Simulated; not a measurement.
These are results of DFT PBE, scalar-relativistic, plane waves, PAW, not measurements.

Plane waves to 420 eV, a k mesh through Γ of 12×12×8 on the computed 2-atom cell and Gaussian smearing (0.10 eV); no spin polarisation.

Structure with the computed forces (eV/Å) in the last three columns:

```xyz
2
Lattice="3.3206 0.0000 0.0000 0.0000 3.3206 0.0000 0.0000 0.0000 4.3198" Properties=species:S:1:pos:R:3:forces:R:3 pbc="T T T" pressure_GPa=1.19
Li    1.6603    1.6603    2.1599    0.2110   -0.1960   -0.1300
Bi    0.2746   -0.2466   -0.0661   -0.2110    0.1960    0.1300
```

Stress tensor (GPa, compression positive):

```
 1.16 -0.61 -0.31
-0.61  1.21  0.28
-0.31  0.28  1.20
```

Spin–orbit coupling is left out, which can shift energies with elements as heavy as these.

Timing: the PBE single point behind this (2 atoms in its input) needed 20 s (wall time) on one thread (processor not recorded). The program was a development build.
